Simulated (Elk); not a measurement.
# Compton profiles of W (Im-3m)

```yaml
crystal:
  lattice:
    - [-1.58234, 1.58234, 1.58234]
    - [1.58234, -1.58234, 1.58234]
    - [1.58234, 1.58234, -1.58234]
  atoms:
    - { symbol: W, position: [0.00000, 0.00000, 0.00000] }
```

The conventional cell has a = 3.165 Å, b = 3.165 Å, c = 3.165 Å, α = 90.00°, β = 90.00°, γ = 90.00°. W (atom 1) has 8 W at 2.74 Å as nearest neighbours.

Computed, not measured; unless marked otherwise by PBEsol, all-electron APW+lo in Elk 11.2.3 with local patches, scalar-relativistic. k mesh 12×12×12, Fermi-Dirac smearing of 0.027 eV, RKmax 7.5. Cell and positions are as listed in the database, not relaxed.

The momentum density of the 28 electrons in bands (cores left out) is summed up to 8 bohr⁻¹ and integrated over planes: J(p) = ∬ ρ(p) d²p⊥, in electrons a cell per bohr⁻¹, impulse approximation, no correlation correction.

(1) What are the directional profiles (Cartesian directions)?

(2) How many electrons have |p| along the first direction under 4 bohr⁻¹?

## Answers

(1) 

```json
{"p (bohr⁻¹)": "0.00", "J[100]": "6.129", "J[110]": "6.375", "J[111]": "6.654"}
{"p (bohr⁻¹)": "0.25", "J[100]": "6.016", "J[110]": "6.186", "J[111]": "6.188"}
{"p (bohr⁻¹)": "0.50", "J[100]": "5.736", "J[110]": "5.627", "J[111]": "5.546"}
{"p (bohr⁻¹)": "0.75", "J[100]": "5.060", "J[110]": "4.939", "J[111]": "4.905"}
{"p (bohr⁻¹)": "1.00", "J[100]": "4.181", "J[110]": "4.073", "J[111]": "4.036"}
{"p (bohr⁻¹)": "1.25", "J[100]": "3.109", "J[110]": "3.145", "J[111]": "3.045"}
{"p (bohr⁻¹)": "1.50", "J[100]": "2.378", "J[110]": "2.345", "J[111]": "2.474"}
{"p (bohr⁻¹)": "1.75", "J[100]": "1.772", "J[110]": "1.824", "J[111]": "1.825"}
{"p (bohr⁻¹)": "2.00", "J[100]": "1.495", "J[110]": "1.497", "J[111]": "1.470"}
{"p (bohr⁻¹)": "2.25", "J[100]": "1.291", "J[110]": "1.279", "J[111]": "1.274"}
{"p (bohr⁻¹)": "2.50", "J[100]": "1.125", "J[110]": "1.123", "J[111]": "1.133"}
{"p (bohr⁻¹)": "2.75", "J[100]": "0.996", "J[110]": "1.010", "J[111]": "1.020"}
{"p (bohr⁻¹)": "3.00", "J[100]": "0.927", "J[110]": "0.930", "J[111]": "0.929"}
{"p (bohr⁻¹)": "3.25", "J[100]": "0.870", "J[110]": "0.869", "J[111]": "0.869"}
{"p (bohr⁻¹)": "3.50", "J[100]": "0.816", "J[110]": "0.814", "J[111]": "0.814"}
{"p (bohr⁻¹)": "3.75", "J[100]": "0.759", "J[110]": "0.759", "J[111]": "0.757"}
{"p (bohr⁻¹)": "4.00", "J[100]": "0.701", "J[110]": "0.701", "J[111]": "0.701"}
```

(2) Twice the area under J[100] is 19.97 (the cutoff trims the planes, and the coarse grid in p adds an error of a per cent or so) of 28; the rest lies at higher momentum, in the tails that orthogonality to the cores and any tightly bound shells give, or beyond the cutoff.

Keep in mind: no spin-orbit coupling on heavy atoms; this read-out of Elk was held against a second program or published values on a few crystals only; momentum cutoff trims the tails of tight shells; anisotropy of a metal carries mesh noise.

Time and hardware: the Elk run behind this took 33 s on one thread of Arm Neoverse V2. Launch command: `OMP_NUM_THREADS=1 elk`. The host was shared with other jobs.
